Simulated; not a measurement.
# BaSi$_{2}$: frozen-core PAW against all-electron methods

```yaml
crystal:
  lattice:
    - [4.04700, 0.00000, 0.00000]
    - [-2.02350, 3.50480, 0.00000]
    - [0.00000, 0.00000, 5.33000]
  atoms:
    - { symbol: Ba, position: [0.00000, 0.00000, 0.00000] }
    - { symbol: Si, position: [0.33333, 0.66667, 0.43200] }
    - { symbol: Si, position: [0.66667, 0.33333, 0.56800] }
```

Atoms are numbered in the order listed.

The geometry is COD entry 1527353, unchecked; take it as a test cell.

Spin–orbit coupling is left out, though it moves levels of the heavy atoms by tenths of an eV or more.

All numbers are computed: DFT, LDA, PAW with the program's default frozen-core files, scalar-relativistic; DFT, LDA, all-electron LAPW, scalar-relativistic.

For PAW: a Γ-centred 12×12×8 k mesh, Fermi–Dirac smearing of 0.08 eV, cutoff 420 eV, no spin polarisation; the PAW files were made with PBE, and the program remakes their frozen cores for this functional. LAPW targets a basis error of 1 meV/atom. The runs share mesh, smearing and spin set-up. Plane-wave (PAW) pressures include the program's estimate of the Pulay term.

Stress and pressure are positive in compression.

Levels count from the Fermi level.

PAW results:

```json
{"quantity": "pressure (GPa)", "PAW": "-2.62"}
{"quantity": "stress xx (GPa)", "PAW": "-2.51"}
{"quantity": "stress zz (GPa)", "PAW": "-2.85"}
{"quantity": "force on Si2, z (eV/Å)", "PAW": "0.137"}
{"quantity": "highest filled level at L (eV)", "PAW": "-1.696"}
{"quantity": "lowest empty level at L (eV)", "PAW": "0.601"}
{"quantity": "highest filled level at Γ (eV)", "PAW": "-1.226"}
{"quantity": "lowest empty level at Γ (eV)", "PAW": "0.343"}
{"quantity": "highest filled level at M (eV)", "PAW": "-0.103"}
{"quantity": "lowest empty level at M (eV)", "PAW": "1.215"}
```

Task: What does full-potential LAPW give for the same quantities?

Result: 
| quantity | LAPW |
| --- | --- |
| pressure (GPa) | -2.63 |
| stress xx (GPa) | -2.51 |
| stress zz (GPa) | -2.86 |
| force on Si2, z (eV/Å) | 0.135 |
| highest filled level at L (eV) | -1.700 |
| lowest empty level at L (eV) | 0.607 |
| highest filled level at Γ (eV) | -1.226 |
| lowest empty level at Γ (eV) | 0.352 |
| highest filled level at M (eV) | -0.107 |
| lowest empty level at M (eV) | 1.218 |

Time and hardware: of two timed runs behind this (inputs of 3 atoms), the shorter took 25 s of wall time and the longer 29 s, on one thread of Intel Xeon 6975P-C (Granite Rapids). Launch command: `dft run input.yaml --threads 1 --pin off --max-ram 4096MiB --backend cpu --events-out ev --progress --plain --runs-dir out`. The hosts were shared, so the times are rough. The program was a development build.
